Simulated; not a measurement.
A plane-wave DFT run (scalar-relativistic PAW potentials unless the input names others): input and command.

```yaml
crystal:
  lattice:
    - [2.8048708999, 0.0, 0.0]
    - [-1.4024354499, 2.4290685959, 0.0]
    - [0.0, 0.0, 29.8192111127]
  atoms:
    - { symbol: O, position: [0.9973940899, 0.9947881797, 0.4678342926] }
    - { symbol: Ni, position: [0.3307271089, 0.6614542177, 0.5] }
    - { symbol: O, position: [0.6640601278, 0.3281202557, 0.5321657074] }
  periodic: [true, true, false]
basis:
  ecutwfc: 500
kpoints:
  mp_grid: { grid: [12, 12, 1] }
hamiltonian:
  xc: r2scan
  pseudopotentials: { kind: nc }
scf:
  occupations: { method: gaussian, width: 0.02 }
  max_iter: 75
output:
  forces: true
  eigenvalues: true
  stress: true
magnetization:
  spin_polarized: true
  spin_orbit: true
```

```bash
dft run input.yaml --threads 2 --pin off --max-ram 5120MiB --backend cpu --events-out ev --progress --plain --runs-dir out
```

Question: Will this input run?

Answer: The program refuses it, because of spin-orbit coupling on scalar files and without noncollinear: true (magnetization: not typed → {"spin_polarized": true, "spin_orbit": true}; hamiltonian.pseudopotentials: not typed → {"kind": "nc"}). Without those keys it is accepted.

Abridged log:
```
Error: 2 input errors — fix all and re-run
  1. inconsistent input (magnetization.spin_orbit, magnetization.noncollinear): true requires noncollinear: true — spin–orbit coupling acts on 2-spinor wavefunctions; set both flags
  2. inconsistent input (magnetization.spin_orbit, hamiltonian.pseudopotentials.kind): true requires a fully-relativistic hamiltonian.pseudopotentials.kind (nc_fr or paw_fr), or kind: all_electron without datasets and paw, which then solves Dirac's equation on LAPW. paw_fr resolves this project's PAW files (source: dft) by j as it reads them
```